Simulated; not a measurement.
# Run on HoZn (Pm-3m) — spin–orbit coupling, moments along [001]

Theory: DFT, PBE, all-electron LAPW, Dirac equation with spin-orbit coupling.

Command: `dft run input.yaml --threads 4 --pin off --max-ram 8192MiB --backend cpu --events-out ev --progress --plain --runs-dir out`

The folder start holds the state saved by an earlier run of the same cell, from which the iterations begin.

```yaml
crystal:
  lattice:
    - [3.548, 0.0, 0.0]
    - [0.0, 3.548, 0.0]
    - [0.0, 0.0, 3.548]
  atoms:
    - { symbol: Ho, position: [0.0, 0.0, 0.0], spin: 3.5, spin_axis: [0.0, 0.0, 1.0] }
    - { symbol: Zn, position: [0.5, 0.5, 0.5] }
magnetization:
  noncollinear: true
  spin_orbit: true
kpoints:
  mp_grid: { grid: [7, 7, 7] }
scf:
  occupations: { method: fermi_dirac, width: 0.1 }
  convergence: { dr2_threshold: 1.0e-08 }
  max_iter: 60
hamiltonian:
  xc: pbe
  pseudopotentials: { kind: all_electron, lapw: { basis_error: 0.00025 } }
output:
  eigenvalues: false
  hubbard: { sites: [{ species: Ho, l: f }] }
checkpoint:
  write: state
  compress: false
  write_every: 100000
  read: start
```

The program prints:

```
Warning: checkpoint.read: spin treatment differs: saved collinear, current noncollinear; the saved charge density seeds this run and the saved magnetisation is not carried: the magnetisation starts from this deck's starting moments; the saved density holds an absolute magnetisation of 3.8e0 μB; saved orbitals, DFT+U occupations, PAW projector densities and the kinetic-energy density are not carried
Warning: checkpoint.read: this run does not keep the saved density whole: its symmetry group (8 unitary and 8 antiunitary operations, among those of the magnetic group BNS 123.345 as this input orients it) does not hold it: RMS lost 1.19e-3 e/Å³; density tolerance 1.0e-4; the SCF starts from the saved density, and no density that it builds holds that part; to read the state as it was made, give th …
settings of this run that can trade accuracy for cost: output.eigenvalues: false. Do not mix this run's numbers with those of runs without the same settings; the input reference describes each key
Ho: projections on atomic orbitals take those of the free atom 1s2 2s2 2p6 3s2 3p6 3d10 4s2 4p6 4d10 4f11 5s2 5p6 5d0 6s2, of charge +0.00 (hamiltonian.pseudopotentials.projection_atoms)
Zn: projections on atomic orbitals take those of the free atom 1s2 2s2 2p6 3s2 3p6 3d10 4s2, of charge +0.00 (hamiltonian.pseudopotentials.projection_atoms)
LAPW: plane waves up to 7.971 Å⁻¹, error target 2.5e-4 eV per atom; Dirac's equation on spinors; Zn in spheres of 1.473 Å, 20 of its electrons in bands; Ho in spheres of 1.600 Å, 37 of its electrons in bands (how accurate: hamiltonian.pseudopotentials.lapw.basis_error, Limitations)
Engine: dft
Pseudopotentials: kind: all_electron
Pseudopotential: Ho, LAPW, valence charge 37, lapw/all_electron/dirac/gaussian/Ho, Dirac's equation, gaussian nucleus
Pseudopotential: Zn, LAPW, valence charge 20, lapw/all_electron/dirac/gaussian/Zn, Dirac's equation, gaussian nucleus
Functional definition: PBE
  parameter kappa = 0.804
  parameter beta = 0.06672455060314922
  exchange = pbe_x(kappa = kappa, mu = beta*pi^2/3)
  correlation = pbe_c(beta = beta)
Crystal: 2 atoms, lattice volume = 44.663 Å³
Basis set: ecut = 242.0692435126829 eV, 389 PW (Γ), exchange–correlation at level 2
Bands: 70, of which v1, the nominal top of the filled ones, is band 57 counted from 1 (56 counted from 0)
Symmetry: 8 space group operations + 8 with time reversal
Magnetic group: BNS 123.345 (UNI 1005), of the structure as read, at distance tolerance 3.5e-5 Å
k-points: 40 of 343 (time reversal used)
Non-local potential: Ho, projectors of the file, none
Non-local potential: Zn, projectors of the file, none
Initial density: the charge density (read from a saved state, or passed on in memory by this solve's first SCF, by the result behind which a high-spin start is tried, by an earlier step or by the calling program), spin-split by the starting moments, if any
Starting moments: Σ|m| = 3.5 μB on 1 of 2 sites
Initial wavefunctions: plane waves of lowest kinetic energy (no species holds an atomic orbital)
Functional: x = pbe(κ = 0.804, μ = 0.2195149727645171), c = pbe(β = 0.06672455060314922)
iter 1 solved again at ethr=8.79e-6 eV; its pass at ethr=1.00e-1 eV (dr2=5.01e-3 eV) is discarded
SCF iter   1: F=—  HF=-392487.184986 eV  |F-HF|=—  |Δ(HF+E_count)|=         —  Δρ=2.73e-3  dr2=5.10e-3  dr2_m=3.54e-4  ethr=8.79e-6  |M|=3.52e0 ∫|m|=3.56e0 μB  β_m=1.00  ⟨swp⟩=3.4  Hψ=18871  notcnv=0
the basis was enlarged: its passes take 88.0 MiB over the memory plan, 4 of 4 planned eigensolver slots
preconditioner: auto → Kerker (q_TF=auto, 2.841 Å⁻¹)  [metal: Δε(μ)=0.005 eV  Ē_g=10.161 eV  σ=0.100 eV  W_gap=0.01  n_scr=18 (ndim 8)  ℏωp=30.9 eV  f_vac=0.000  D(μ)=8.31/eV (n_scr^D=146)]
spin=Noncollinear: Kerker preconditioning applied to the charge; magnetization (m_x, m_y, m_z) channels mix plain (no charge-response kernel on spin).
SCF iter   2: F=—  HF=-392487.198083 eV  |F-HF|=—  |Δ(HF+E_count)|=   1.31e-2  Δρ=9.35e-3  dr2=3.70e-2  dr2_m=9.02e-3  ethr=8.79e-6  |M|=3.24e0 ∫|m|=3.30e0 μB  β_m=0.30  ⟨swp⟩=2.7  Hψ=8606  notcnv=0
SCF iter   3: F=—  HF=-392487.850574 eV  |F-HF|=—  |Δ(HF+E_count)|=   6.52e-1  Δρ=3.88e-2  dr2=8.24e-1  dr2_m=1.54e-1  ethr=8.79e-6  |M|=4.54e0 ∫|m|=4.60e0 μB  β_m=1.00  ⟨swp⟩=3.0  Hψ=9320  notcnv=0
SCF iter   4: F=—  HF=-392487.033051 eV  |F-HF|=—  |Δ(HF+E_count)|=   8.18e-1  Δρ=2.54e-2  dr2=4.10e-2  dr2_m=6.62e-2  ethr=8.79e-6  |M|=3.84e0 ∫|m|=3.89e0 μB  β_m=0.30  ⟨swp⟩=3.0  Hψ=9474  notcnv=0
SCF iter   5: F=—  HF=-392487.120113 eV  |F-HF|=—  |Δ(HF+E_count)|=   8.71e-2  Δρ=3.36e-2  dr2=2.32e-2  dr2_m=1.15e-1  ethr=8.79e-6  |M|=3.36e0 ∫|m|=3.44e0 μB  β_m=0.30  ⟨swp⟩=2.8  Hψ=8614  notcnv=0
SCF iter   6: F=—  HF=-392487.226797 eV  |F-HF|=—  |Δ(HF+E_count)|=   1.07e-1  Δρ=2.57e-2  dr2=3.25e-2  dr2_m=6.75e-2  ethr=8.79e-6  |M|=3.30e0 ∫|m|=3.39e0 μB  β_m=0.30  ⟨swp⟩=2.0  Hψ=8361  notcnv=0
SCF iter   7: F=—  HF=-392487.258833 eV  |F-HF|=—  |Δ(HF+E_count)|=   3.20e-2  Δρ=1.42e-2  dr2=1.89e-3  dr2_m=2.08e-2  ethr=8.79e-6  |M|=3.40e0 ∫|m|=3.50e0 μB  β_m=1.00  ⟨swp⟩=2.1  Hψ=8546  notcnv=0
SCF iter   8: F=—  HF=-392487.329500 eV  |F-HF|=—  |Δ(HF+E_count)|=   7.07e-2  Δρ=2.86e-3  dr2=3.13e-3  dr2_m=8.39e-4  ethr=3.32e-6  |M|=3.31e0 ∫|m|=3.43e0 μB  β_m=0.30  ⟨swp⟩=3.0  Hψ=8733  notcnv=0
SCF iter   9: F=—  HF=-392487.339690 eV  |F-HF|=—  |Δ(HF+E_count)|=   1.02e-2  Δρ=2.14e-3  dr2=4.25e-3  dr2_m=2.82e-4  ethr=3.32e-6  |M|=3.42e0 ∫|m|=3.54e0 μB  β_m=1.00  ⟨swp⟩=2.1  Hψ=8542  notcnv=0
[...]
SCF iter  20: F=—  HF=-392487.348025 eV  |F-HF|=—  |Δ(HF+E_count)|=   2.60e-4  Δρ=4.06e-3  dr2=5.52e-4  dr2_m=1.68e-3  ethr=1.08e-6  |M|=3.31e0 ∫|m|=3.46e0 μB  β_m=0.17  ⟨swp⟩=2.3  Hψ=8561  notcnv=0
SCF iter  21: F=—  HF=-392487.350543 eV  |F-HF|=—  |Δ(HF+E_count)|=   2.52e-3  Δρ=2.53e-3  dr2=2.68e-4  dr2_m=6.54e-4  ethr=9.68e-7  |M|=3.28e0 ∫|m|=3.48e0 μB  β_m=0.58  ⟨swp⟩=3.0  Hψ=9226  notcnv=0
SCF iter  22: F=—  HF=-392487.352390 eV  |F-HF|=—  |Δ(HF+E_count)|=         —  Δρ=8.04e-4  dr2=4.68e-4  dr2_m=6.64e-5  ethr=4.71e-7  |M|=3.26e0 ∫|m|=3.44e0 μB  β_m=0.79  ⟨swp⟩=3.0  Hψ=8799  notcnv=0
the basis was enlarged: its passes take 196.1 MiB over the memory plan, 4 of 4 planned eigensolver slots
SCF iter  23: F=—  HF=-392487.353302 eV  |F-HF|=—  |Δ(HF+E_count)|=   9.12e-4  Δρ=5.93e-4  dr2=3.38e-4  dr2_m=3.01e-5  ethr=4.71e-7  |M|=3.27e0 ∫|m|=3.43e0 μB  β_m=0.65  ⟨swp⟩=3.0  Hψ=8755  notcnv=0
SCF iter  24: F=—  HF=-392487.353118 eV  |F-HF|=—  |Δ(HF+E_count)|=   1.85e-4  Δρ=1.63e-4  dr2=3.05e-5  dr2_m=2.19e-6  ethr=4.71e-7  |M|=3.29e0 ∫|m|=3.44e0 μB  β_m=0.56  ⟨swp⟩=2.9  Hψ=8602  notcnv=0
iter 25 solved again at ethr=4.79e-9 eV; its pass at ethr=5.35e-8 eV (dr2=2.73e-6 eV) is discarded
SCF iter  25: F=—  HF=-392487.353116 eV  |F-HF|=—  |Δ(HF+E_count)|=   1.75e-6  Δρ=8.35e-5  dr2=2.73e-6  dr2_m=7.23e-7  ethr=4.79e-9  |M|=3.29e0 ∫|m|=3.45e0 μB  β_m=0.58  ⟨swp⟩=2.0  Hψ=14419  notcnv=0
SCF iter  26: F=—  HF=-392487.353117 eV  |F-HF|=—  |Δ(HF+E_count)|=   1.66e-6  Δρ=3.91e-5  dr2=3.32e-7  dr2_m=1.61e-7  ethr=4.79e-9  |M|=3.29e0 ∫|m|=3.45e0 μB  β_m=0.79  ⟨swp⟩=3.0  Hψ=8673  notcnv=0
SCF iter  27: F=—  HF=-392487.353122 eV  |F-HF|=—  |Δ(HF+E_count)|=   4.32e-6  Δρ=1.93e-5  dr2=4.64e-7  dr2_m=2.37e-8  ethr=5.82e-10  |M|=3.29e0 ∫|m|=3.44e0 μB  β_m=0.90  ⟨swp⟩=3.0  Hψ=9028  notcnv=0
SCF iter  28: F=—  HF=-392487.353122 eV  |F-HF|=—  |Δ(HF+E_count)|=   4.25e-7  Δρ=9.53e-6  dr2=1.14e-7  dr2_m=8.62e-9  ethr=5.82e-10  |M|=3.29e0 ∫|m|=3.44e0 μB  β_m=0.95  ⟨swp⟩=2.0  Hψ=8533  notcnv=0
SCF iter  29: F=—  HF=-392487.353122 eV  |F-HF|=—  |Δ(HF+E_count)|=   9.69e-8  Δρ=8.27e-6  dr2=6.04e-8  dr2_m=7.00e-9  ethr=1.99e-10  |M|=3.29e0 ∫|m|=3.44e0 μB  β_m=0.67  ⟨swp⟩=2.0  Hψ=8533  notcnv=0
SCF iter  30: F=—  HF=-392487.353122 eV  |F-HF|=—  |Δ(HF+E_count)|=   4.27e-8  Δρ=1.65e-6  dr2=2.71e-9  dr2_m=7.99e-11  ethr=1.06e-10  |M|=3.29e0 ∫|m|=3.44e0 μB  β_m=0.71  ⟨swp⟩=2.0  Hψ=8533  notcnv=0
SCF iter  31: F=-392487.353122 eV  HF=-392487.353122 eV  |F-HF|=1.16e-10  |Δ(HF+E_count)|=  3.49e-10  Δρ=5.20e-7  dr2=2.73e-10  dr2_m=1.24e-11  ethr=1.50e-11 (applied; sched 4.75e-12)  |M|=3.29e0 ∫|m|=3.44e0 μB  ⟨swp⟩=2.0  Hψ=8533  notcnv=0
SCF 1 converged in 31 iterations: F = -392487.353122 eV  dr2 = 2.73e-10
WARN: this state was not checked for a lower one beside it: the run's test of it (scf.lower_state_search) could not run behind this SCF: none is made under non-collinear spin (noncollinear)
SCF converged after 31 iterations
Magnetization: |M| = 3.2928 μB,  M = (-0.0000, +0.0000, +3.2928) μB
Absolute magnetization: 3.4448 μB (∫|m|)
  site 0: m = (+0.0000, +0.0000, +3.3251) μB, |m| = 3.3251 μB  (R = 1.60 Å)
  site 1: m = (+0.0000, +0.0000, -0.0271) μB, |m| = 0.0271 μB  (R = 1.47 Å)
Free energy (F): -392487.353122 eV
Harris-Foulkes:  -392487.353122 eV  (|F-HF|=1.16e-10)
Internal energy: -392487.230775 eV  (E = F + TS)
E sigma→0 (E₀):  -392487.291949 eV
Entropy (-TS):   -0.122347 eV (-61.173 meV/atom)
Fermi energy:    14.721496 eV
--- Per-component energies (eV) ---
  E_band       = -3622.878858
  E_kinetic    = 427791.003983
  E_xc         = -9349.258984
  E_electrostatic = -810928.975774  (all electrons and nuclei)
  E_smearing   = -0.122347  (= −TS)
  E_closure    = 0.000000  (closes the sum)
  E_atoms      = -392480.056202  (free atoms, spherical and without spin; not in F)
  Σ components = -392487.353122   (vs F -392487.353122, Δ=0.00e0)
  Basis errors (estimates in eV, not in F): energy 6.3e-5 per atom: plane waves 5.3e-5 (2.7e-5 summed), levels above the bands 1.4e-22, relativity 1.9e-8, radial functions 9.9e-6, core shells 1.8e-8; eigenvalues (radial functions only) 4.2e-7; not estimated: angular momenta, meshes, grids; target (lapw.basis_error) 2.5e-4; muffin-tin radii Zn 1.473 Å, Ho 1.600 Å
--- Occupation matrices: 1 shell (Löwdin-built; ε = 2.00e-2, provisional) ---
  Ho0 f_4F: site group Oh (m-3m)
  Ho0 f_4F spinor Tr n = 10.4686  λ = 0.026 0.027 0.042 0.431 0.983 0.989 0.989 0.997 0.997 0.997 0.997 0.998 0.998 0.998  [3× z(x2-y2) 0.31 (T2u 0.92) G3/2u(0.69) | xz2 0.25 (T1u 0.98) E1/2u(0.83) | 10× z3 0.19 (T1u 0.49) G3/2u(0.58)]
  Tr n, λ and their labels are of the run-group-symmetrised matrices; stabiliser: 16 of 96 elements of G0×{1,Θ} (closed), max defect 4.5e-15 at τ = 4.2e-3
settings of this run that can trade accuracy for cost: output.eigenvalues: false. Do not mix this run's numbers with those of runs without the same settings; the input reference describes each key
```

Site moments (μB): Ho1 (0.00, 0.00, 3.33); Zn2 (0.00, 0.00, -0.03). Cell moment 3.29 μB.

Without U a semilocal functional puts the f levels too near the Fermi level, which can change moments and the order of magnetic states; site and cell moments are spin moments. In at least one run the program's final test of stability wasn't made or came to no verdict. With open f shells a run can end in a state that isn't the lowest. The state reached may lie above the lowest one, so it isn't offered as the ground state. These are results for the start and cell typed. The real compound can order otherwise, in a larger cell, or not at all, since semilocal functionals at zero temperature often overstate magnetism.

It took 2.5 min on 4 threads of Arm Neoverse V1 (shared host), peak memory 1.1 GiB.
